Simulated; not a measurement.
CsCaF₃: the change of energy above lowest point with volume scale

Results calculated with an electronic-structure code, not measured. Free energy against uniform scaling of the volume at fixed shape and fractions; periodic cell, basis, potentials, k mesh and filling as listed.

The cell before it is scaled or strained (space group Pm-3m, No. 221):
```
cell vectors (Å)
   4.5355     0.0000     0.0000
   0.0000     4.5355     0.0000
   0.0000     0.0000     4.5355
atoms (fractions of the cell vectors)
Cs  0.00000  0.00000  0.00000
Ca  0.50000  0.50000  0.50000
F   0.00000  0.50000  0.50000
F   0.50000  0.00000  0.50000
F   0.50000  0.50000  0.00000
```

Settings of every row: functional PBE; dispersion none; potentials PAW; wave cutoff 500 eV; density cutoff 2000 eV; k mesh 4x4x4; k shift 0x0x0; occupations fixed; smearing width 0 eV; spin none.

Limits: no spin-orbit coupling, which can matter with elements this heavy; the cell comes from a prototype or a list of computed structures and needn't be the stable phase.

| row | volume scale | V (Å³/atom) | energy above lowest point (meV/atom) |
| --- | --- | --- | --- |
| 1 | 0.9406 | 17.551 | 25.1 |
| 2 | 0.9703 | 18.106 | 10.6 |
| 3 | 1 | 18.66 | 2.5 |
| 4 | 1.0297 | 19.214 | 0 |
| 5 | 1.0594 | 19.768 | ? |

Question: what energy above lowest point should row 5 give?

Worked fit of energy above lowest point. Take u = (V_r/V)^(2/3) − 1 with V_r = 18.383 Å³ an atom, which is twice the finite (Eulerian) strain; such expansions in the strain, on which the Birch-Murnaghan equation of state is built, carry the rest volume and the bulk modulus. The shown rows have u = 0.03136, 0.01017, -0.00992, -0.02905. Least squares give energy above lowest point = 5.81 + 399.8 × u + 6875 × u² meV/atom; a straight line predicts inner rows, each left out in turn, worse (root mean square 4 against 0.037 meV/atom). All shown rows lie on it to the printed digit. The withheld row has u = -0.04727, so the fit gives 5.81 + 399.8 × (-0.04727) + 6875 × (-0.04727)² = 2.3 meV/atom.

The calculation gave 2.1 meV/atom. The fit lies 0.2 meV/atom (9.5 % of the value, 0.8 % of the column's range) above it; its largest miss of a shown row is 0.0 meV/atom. This row lies beyond the range of the fit.

Cost: 5 timed runs behind this (inputs of 5 atoms) took 1.2 to 1.4 s of wall time each (median 1.3 s), on one thread (processor not recorded). The program was a development build.
